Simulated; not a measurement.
# YB6 (Pm-3m): equation of state

Aim: the bulk modulus of YB6 (Pm-3m) from energies at several volumes around the relaxed one, with shape and atoms relaxed at each.

The COD entry's cell or inner coordinates are ideal or old and differ from later refinements, so a difference from it is no clean test against experiment.

Method: DFT r²SCAN, scalar-relativistic, plane waves, PAW.

### 1 The structure to begin with

The structure is cubic, space group Pm-3m (No. 221). The conventional cell has a = 4.089 Å, b = 4.089 Å, c = 4.089 Å, α = 90.00°, β = 90.00°, γ = 90.00°. Around Y (site symmetry m-3m) lie 24 B at 3.00 Å. B (site symmetry 4mm) has 5 B at 1.63 to 1.74 Å as nearest neighbours.

As a file:

```cif
data_structure
_symmetry_space_group_name_H-M 'P 1'
_symmetry_Int_Tables_number 1
_cell_length_a 4.0890
_cell_length_b 4.0890
_cell_length_c 4.0890
_cell_angle_alpha 90.000
_cell_angle_beta 90.000
_cell_angle_gamma 90.000
_cell_volume 68.37
loop_
_atom_site_label
_atom_site_type_symbol
_atom_site_fract_x
_atom_site_fract_y
_atom_site_fract_z
_atom_site_occupancy
Y1 Y 0.00000 0.00000 0.00000 1
B1 B 0.19896 0.50000 0.50000 1
B2 B 0.50000 0.19896 0.50000 1
B3 B 0.80104 0.50000 0.50000 1
B4 B 0.50000 0.80104 0.50000 1
B5 B 0.50000 0.50000 0.19896 1
B6 B 0.50000 0.50000 0.80104 1
```

An earlier run at r²SCAN left this cell at 9.766 Å³/atom and 0.00 GPa (8×8×8 mesh).

Volume factors to run: 0.980, 1.020, 0.960, 1.040.

### 2 Scaling the volume by 0.980

Contents of input.yaml:

```yaml
crystal:
  lattice:
    - [4.0615114999, 0.0, 0.0]
    - [0.0, 4.0615114999, 0.0]
    - [0.0, 0.0, 4.0615114999]
  atoms:
    - { symbol: "Y", position: [0.0, 0.0, 0.0] }
    - { symbol: B, position: [0.1989587489, 0.5, 0.5] }
    - { symbol: B, position: [0.5, 0.1989587489, 0.5] }
    - { symbol: B, position: [0.8010412511, 0.5, 0.5] }
    - { symbol: B, position: [0.5, 0.8010412511, 0.5] }
    - { symbol: B, position: [0.5, 0.5, 0.1989587489] }
    - { symbol: B, position: [0.5, 0.5, 0.8010412511] }
basis:
  ecutwfc: 500
  ecutrho_ratio: 4
kpoints:
  mp_grid: { grid: [8, 8, 8] }
hamiltonian:
  xc: r2scan
scf:
  occupations: { method: gaussian, width: 0.05 }
output:
  forces: true
  stress: true
  eigenvalues: true
relax:
  f_tol: 0.01
  max_steps: 40
```

Launch:

```sh
dft run input.yaml --threads 4 --pin off --max-ram 10240MiB --backend cpu --events-out ev --progress --plain --runs-dir out
```

Standard output, shortened:

```text
Warning: output.stress: scf.convergence.dr2_threshold = 1e-7 eV (the SCF's general default) is looser than the 7e-10 eV advised for a printed stress (1e-10 eV for each atom of the cell: 7). What an SCF threshold leaves in a stress goes as its square root, and in the free energy as the [...]
Warning: RAYON_NUM_THREADS=4 ignored (pool sized by the plan → 4); use --threads N
[...]
Pseudopotentials: kind: paw
Pseudopotential: Y, paw, valence charge 11, recommended cutoff 500 eV (meta_gga), Y.paw
Pseudopotential: B, paw, valence charge 3, recommended cutoff 500 eV (meta_gga), B.paw
Functional definition: r2SCAN
[...]
Crystal: 7 atoms, lattice volume = 66.998 Å³
Basis set: ecut = 500 eV, 1743 PW (Γ), exchange–correlation on 120×120×120 points (64 copies of the dense FFT grid, shifted against one another)
Bands: 22, of which v1, the nominal top of the filled ones, is band 15 counted from 1 (14 counted from 0)
Symmetry: 48 space group operations
Space group: Pm-3m (ITA 221), of the structure as read, at distance tolerance 4.1e-5 Å
k-points: 35 of 512
[...]
SCF iter   1: F=—  HF=-4802.194565 eV  |F-HF|=—  |Δ(HF+E_count)|=         —  Δρ=5.43e-3  dr2=1.23e-2  dr2_τ=1.01e0  ethr=1.77e-3  ⟨swp⟩=6.5  Hψ=3986  notcnv=0
[...]
relax step   1: F+E_penalty+E_count = -4802.30616834 eV  Δ(F+E_penalty+E_count) = +0.000e0 eV  max|allowed force component| = 7.127e-2 eV/Å  Δτ_max = 0.0000 Å  (6 SCF iters, dr2 threshold 2.50e-6 eV, accepted)
[...]
SCF converged after 2 iterations
Free energy (F): -4802.306367 eV
[...]
E sigma→0 (E₀):  -4802.306018 eV
Entropy (-TS):   -0.000699 eV (-0.100 meV/atom)
Fermi energy:    12.041652 eV
[...]
--- Forces (eV/Å), atoms counted from 1 ---
  atom   1  Y      0.00000000    -0.00000000    -0.00000000
  atom   2  B      0.00003542     0.00000000     0.00000000
  atom   3  B     -0.00000000     0.00003542     0.00000000
  atom   4  B     -0.00003542    -0.00000000     0.00000000
  atom   5  B      0.00000000    -0.00003542     0.00000000
  atom   6  B     -0.00000000     0.00000000     0.00003542
  atom   7  B     -0.00000000     0.00000000    -0.00003542
[...]
--- Stress (GPa, compression-positive) ---
        3.753250       0.000000      -0.000000
       -0.000000       3.753250      -0.000000
        0.000000       0.000000       3.753250
  P = ⅓ Tr σ = 3.7533 GPa (37.533 kbar)
--- Band table (eV; the first three rows and the last of 35) ---
[... band rows left out ...]
[...]
--- Relaxed structure (3 steps of the walk, 3 accepted, 0 SCFs on fresh bases) ---
  F+E_penalty+E_count = -4802.30636717 eV   max|allowed force component| = 1.478e-5 eV/Å
  atoms:
    - { symbol: Y, position: [2.51208033216622e-34, -1.9067534912138883e-21, 7.903174078725185e-36] }
    - { symbol: B, position: [0.19872945990334304, 0.49999999999999994, 0.49999999999999994] }
    - { symbol: B, position: [0.49999999999999994, 0.19872945990334304, 0.49999999999999994] }
    - { symbol: B, position: [0.801270540096657, 0.49999999999999994, 0.49999999999999994] }
    - { symbol: B, position: [0.49999999999999994, 0.801270540096657, 0.49999999999999994] }
    - { symbol: B, position: [0.49999999999999994, 0.49999999999999994, 0.19872945990334304] }
    - { symbol: B, position: [0.49999999999999994, 0.49999999999999994, 0.801270540096657] }
```

It took 5.9 s on 4 threads of Arm Neoverse V1, shared host; peak memory 0.52 GiB.

Step by step:

```
step  energy from step 1 (meV/atom)  largest force component (eV/Å)
   1                            0.0                           0.071
   2                            0.0                           0.036
   3                            0.0                           0.000
```

Step 1 is the start. The run keeps the 48 symmetry operations that it found, so it can't reach a distortion that breaks them.

In short: volume 9.571 Å³/atom, pressure 3.75 GPa, a metal on this mesh.

### 3 Volume × 1.020

Changes to input.yaml since step 2:

```diff
@@ -2,5 +2,5 @@
   lattice:
-    - [4.0615114999, 0.0, 0.0]
-    - [0.0, 4.0615114999, 0.0]
-    - [0.0, 0.0, 4.0615114999]
+    - [4.1160349388, 0.0, 0.0]
+    - [0.0, 4.1160349388, 0.0]
+    - [0.0, 0.0, 4.1160349388]
   atoms:
```

Launch:

```sh
dft run input.yaml --threads 4 --pin off --max-ram 10240MiB --backend cpu --events-out ev --progress --plain --runs-dir out
```

Standard output, shortened:

```text
Warning: output.stress: scf.convergence.dr2_threshold = 1e-7 eV (the SCF's general default) is looser than the 7e-10 eV advised for a printed stress (1e-10 eV for each atom of the cell: 7). What an SCF threshold leaves in a stress goes as its square root, and in the free energy as the [...]
Warning: RAYON_NUM_THREADS=4 ignored (pool sized by the plan → 4); use --threads N
[...]
Pseudopotentials: kind: paw
Pseudopotential: Y, paw, valence charge 11, recommended cutoff 500 eV (meta_gga), Y.paw
Pseudopotential: B, paw, valence charge 3, recommended cutoff 500 eV (meta_gga), B.paw
Functional definition: r2SCAN
[...]
Crystal: 7 atoms, lattice volume = 69.733 Å³
Basis set: ecut = 500 eV, 1791 PW (Γ), exchange–correlation on 128×128×128 points (64 copies of the dense FFT grid, shifted against one another)
Bands: 22, of which v1, the nominal top of the filled ones, is band 15 counted from 1 (14 counted from 0)
Symmetry: 48 space group operations
Space group: Pm-3m (ITA 221), of the structure as read, at distance tolerance 4.1e-5 Å
[...]
  atom   6  B      0.00000000    -0.00000000    -0.00007767
  atom   7  B      0.00000000    -0.00000000     0.00007767
[...]
--- Stress (GPa, compression-positive) ---
       -3.420618       0.000000       0.000000
       -0.000000      -3.420618       0.000000
        0.000000       0.000000      -3.420618
  P = ⅓ Tr σ = -3.4206 GPa (-34.206 kbar)
--- Band table (eV; the first three rows and the last of 35) ---
[... band rows left out ...]
[...]
--- Relaxed structure (4 steps of the walk, 4 accepted, 0 SCFs on fresh bases) ---
  F+E_penalty+E_count = -4802.30731814 eV   max|allowed force component| = 6.868e-5 eV/Å
  atoms:
    - { symbol: Y, position: [-3.762991008184684e-21, -1.1288973024554216e-20, -3.76299100818476e-21] }
    - { symbol: B, position: [0.19923110243793407, 0.49999999999999994, 0.49999999999999994] }
    - { symbol: B, position: [0.49999999999999994, 0.19923110243793407, 0.49999999999999994] }
    - { symbol: B, position: [0.8007688975620658, 0.49999999999999994, 0.49999999999999994] }
    - { symbol: B, position: [0.49999999999999994, 0.8007688975620658, 0.49999999999999994] }
    - { symbol: B, position: [0.49999999999999994, 0.49999999999999994, 0.19923110243793407] }
    - { symbol: B, position: [0.49999999999999994, 0.49999999999999994, 0.8007688975620658] }
```

Run time: 7 s. Hardware: 4 threads of Arm Neoverse V1, shared host; peak memory 0.55 GiB.

Step by step:

```
step  energy from step 1 (meV/atom)  largest force component (eV/Å)
   1                            0.0                           0.077
   2                            0.0                           0.040
   3                            0.0                           0.000
   4                            0.0                           0.000
```

Step 1 is the start.

Read off: volume 9.962 Å³/atom, pressure -3.42 GPa, a metal on this mesh.

### 4 At 0.960 of the relaxed volume

Contents of input.yaml:

```yaml
crystal:
  lattice:
    - [4.0336920549, 0.0, 0.0]
    - [0.0, 4.0336920549, 0.0]
    - [0.0, 0.0, 4.0336920549]
  atoms:
    - { symbol: "Y", position: [0.0, 0.0, 0.0] }
    - { symbol: B, position: [0.1987294599, 0.5, 0.5] }
    - { symbol: B, position: [0.5, 0.1987294599, 0.5] }
    - { symbol: B, position: [0.8012705401, 0.5, 0.5] }
    - { symbol: B, position: [0.5, 0.8012705401, 0.5] }
    - { symbol: B, position: [0.5, 0.5, 0.1987294599] }
    - { symbol: B, position: [0.5, 0.5, 0.8012705401] }
basis:
  ecutwfc: 500
  ecutrho_ratio: 4
kpoints:
  mp_grid: { grid: [8, 8, 8] }
hamiltonian:
  xc: r2scan
scf:
  occupations: { method: gaussian, width: 0.05 }
output:
  forces: true
  stress: true
  eigenvalues: true
relax:
  f_tol: 0.01
  max_steps: 40
```

Launch:

```sh
dft run input.yaml --threads 4 --pin off --max-ram 10240MiB --backend cpu --events-out ev --progress --plain --runs-dir out
```

Standard output, shortened:

```text
Warning: output.stress: scf.convergence.dr2_threshold = 1e-7 eV (the SCF's general default) is looser than the 7e-10 eV advised for a printed stress (1e-10 eV for each atom of the cell: 7). What an SCF threshold leaves in a stress goes as its square root, and in the free energy as the [...]
Warning: RAYON_NUM_THREADS=4 ignored (pool sized by the plan → 4); use --threads N
[...]
Pseudopotentials: kind: paw
Pseudopotential: Y, paw, valence charge 11, recommended cutoff 500 eV (meta_gga), Y.paw
Pseudopotential: B, paw, valence charge 3, recommended cutoff 500 eV (meta_gga), B.paw
Functional definition: r2SCAN
[...]
Crystal: 7 atoms, lattice volume = 65.631 Å³
Basis set: ecut = 500 eV, 1743 PW (Γ), exchange–correlation on 120×120×120 points (64 copies of the dense FFT grid, shifted against one another)
Bands: 22, of which v1, the nominal top of the filled ones, is band 15 counted from 1 (14 counted from 0)
Symmetry: 48 space group operations
Space group: Pm-3m (ITA 221), of the structure as read, at distance tolerance 4.0e-5 Å
[...]
  atom   3  B     -0.00000000     0.00001558    -0.00000000
  atom   4  B     -0.00001558    -0.00000000     0.00000000
  atom   5  B      0.00000000    -0.00001558    -0.00000000
  atom   6  B      0.00000000    -0.00000000     0.00001558
  atom   7  B      0.00000000    -0.00000000    -0.00001558
[...]
--- Stress (GPa, compression-positive) ---
        7.866171       0.000000       0.000000
       -0.000000       7.866171       0.000000
        0.000000       0.000000       7.866171
  P = ⅓ Tr σ = 7.8662 GPa (78.662 kbar)
--- Band table (eV; the first three rows and the last of 35) ---
[... band rows left out ...]
[...]
--- Relaxed structure (3 steps of the walk, 3 accepted, 0 SCFs on fresh bases) ---
  F+E_penalty+E_count = -4802.25705192 eV   max|allowed force component| = 1.655e-5 eV/Å
  atoms:
    - { symbol: Y, position: [9.599519654248274e-21, 7.679615723398429e-21, 1.9199039308495774e-21] }
    - { symbol: B, position: [0.19849046026267328, 0.5, 0.5] }
    - { symbol: B, position: [0.5, 0.19849046026267328, 0.5] }
    - { symbol: B, position: [0.8015095397373267, 0.5, 0.5] }
    - { symbol: B, position: [0.5, 0.8015095397373267, 0.5] }
    - { symbol: B, position: [0.5, 0.5, 0.19849046026267328] }
    - { symbol: B, position: [0.5, 0.5, 0.8015095397373267] }
```

It took 5.9 s on 4 threads of Arm Neoverse V1, shared host; peak memory 0.52 GiB.

Step by step:

```
step  energy from step 1 (meV/atom)  largest force component (eV/Å)
   1                            0.0                           0.078
   2                            0.0                           0.039
   3                            0.0                           0.000
```

Step 1 is the start. The run keeps the 48 symmetry operations that it found, so it can't reach a distortion that breaks them.

Read off: volume 9.376 Å³/atom, pressure 7.87 GPa, no gap.

### 5 Volume × 1.040

Contents of input.yaml:

```yaml
crystal:
  lattice:
    - [4.1427631874, 0.0, 0.0]
    - [0.0, 4.1427631874, 0.0]
    - [0.0, 0.0, 4.1427631874]
  atoms:
    - { symbol: "Y", position: [0.0, 0.0, 0.0] }
    - { symbol: B, position: [0.1992311024, 0.5, 0.5] }
    - { symbol: B, position: [0.5, 0.1992311024, 0.5] }
    - { symbol: B, position: [0.8007688976, 0.5, 0.5] }
    - { symbol: B, position: [0.5, 0.8007688976, 0.5] }
    - { symbol: B, position: [0.5, 0.5, 0.1992311024] }
    - { symbol: B, position: [0.5, 0.5, 0.8007688976] }
basis:
  ecutwfc: 500
  ecutrho_ratio: 4
kpoints:
  mp_grid: { grid: [8, 8, 8] }
hamiltonian:
  xc: r2scan
scf:
  occupations: { method: gaussian, width: 0.05 }
output:
  forces: true
  stress: true
  eigenvalues: true
relax:
  f_tol: 0.01
  max_steps: 40
```

Launch:

```sh
dft run input.yaml --threads 4 --pin off --max-ram 10240MiB --backend cpu --events-out ev --progress --plain --runs-dir out
```

Standard output, shortened:

```text
Warning: output.stress: scf.convergence.dr2_threshold = 1e-7 eV (the SCF's general default) is looser than the 7e-10 eV advised for a printed stress (1e-10 eV for each atom of the cell: 7). What an SCF threshold leaves in a stress goes as its square root, and in the free energy as the [...]
Warning: RAYON_NUM_THREADS=4 ignored (pool sized by the plan → 4); use --threads N
[...]
Pseudopotentials: kind: paw
Pseudopotential: Y, paw, valence charge 11, recommended cutoff 500 eV (meta_gga), Y.paw
Pseudopotential: B, paw, valence charge 3, recommended cutoff 500 eV (meta_gga), B.paw
Functional definition: r2SCAN
[...]
Crystal: 7 atoms, lattice volume = 71.100 Å³
Basis set: ecut = 500 eV, 1839 PW (Γ), exchange–correlation on 128×128×128 points (64 copies of the dense FFT grid, shifted against one another)
Bands: 22, of which v1, the nominal top of the filled ones, is band 15 counted from 1 (14 counted from 0)
Symmetry: 48 space group operations
Space group: Pm-3m (ITA 221), of the structure as read, at distance tolerance 4.1e-5 Å
[...]
  atom   3  B     -0.00000000    -0.00004601     0.00000000
  atom   4  B      0.00004601    -0.00000000     0.00000000
  atom   5  B      0.00000000     0.00004601     0.00000000
  atom   6  B     -0.00000000     0.00000000    -0.00004601
  atom   7  B      0.00000000     0.00000000     0.00004601
[...]
--- Stress (GPa, compression-positive) ---
       -6.543618       0.000000       0.000000
        0.000000      -6.543618      -0.000000
        0.000000       0.000000      -6.543618
  P = ⅓ Tr σ = -6.5436 GPa (-65.436 kbar)
--- Band table (eV; the first three rows and the last of 35) ---
[... band rows left out ...]
[...]
--- Relaxed structure (3 steps of the walk, 3 accepted, 0 SCFs on fresh bases) ---
  F+E_penalty+E_count = -4802.26460492 eV   max|allowed force component| = 3.383e-5 eV/Å
  atoms:
    - { symbol: Y, position: [-3.738712970894771e-21, -2.9909703767159853e-20, -1.4954851883579966e-20] }
    - { symbol: B, position: [0.19949512187180987, 0.5, 0.5] }
    - { symbol: B, position: [0.5, 0.19949512187180987, 0.5] }
    - { symbol: B, position: [0.8005048781281902, 0.5, 0.5] }
    - { symbol: B, position: [0.5, 0.8005048781281902, 0.5] }
    - { symbol: B, position: [0.5, 0.5, 0.19949512187180987] }
    - { symbol: B, position: [0.5, 0.5, 0.8005048781281902] }
```

Wall time 6.3 s (4 threads of Arm Neoverse V1, shared host); peak memory 0.55 GiB.

Step by step:

```
step  energy from step 1 (meV/atom)  largest force component (eV/Å)
   1                            0.0                           0.071
   2                            0.0                           0.038
   3                            0.0                           0.000
```

Step 1 is the start. The run keeps the 48 symmetry operations that it found, so it can't reach a distortion that breaks them.

Result: volume 10.157 Å³/atom, pressure -6.54 GPa, metallic.

### 6 Energy and pressure against volume

Energies have the smearing extrapolated to zero and count from the lowest point.

```
volume (Å³/atom)  energy (meV/atom)  pressure (GPa)  gap (eV)
           9.376               9.30            7.87     metal
           9.571               2.26            3.75     metal
           9.766               0.00            0.00     metal
           9.962               2.12           -3.42     metal
          10.157               8.22           -6.54     metal
```

volume (Å³/atom), energy (meV/atom) and a bar:
```
     9.38        9.3 ##############################
     9.57        2.3 #######
     9.77        0.0 
     9.96        2.1 #######
    10.16        8.2 ###########################
```

### 7 What came out

| quantity | value |
| --- | --- |
| V0 | 9.767 Å³/atom |
| B0 | 179 GPa |
| B0′ | 3.6 |
| scatter of the fit | 0.000 meV/atom |

A third-order Birch–Murnaghan fit puts the minimum at 9.77 Å³/atom with a bulk modulus of 179 GPa. One per cent of compression takes about 1.8 GPa. These are values at 0 K without zero-point motion.
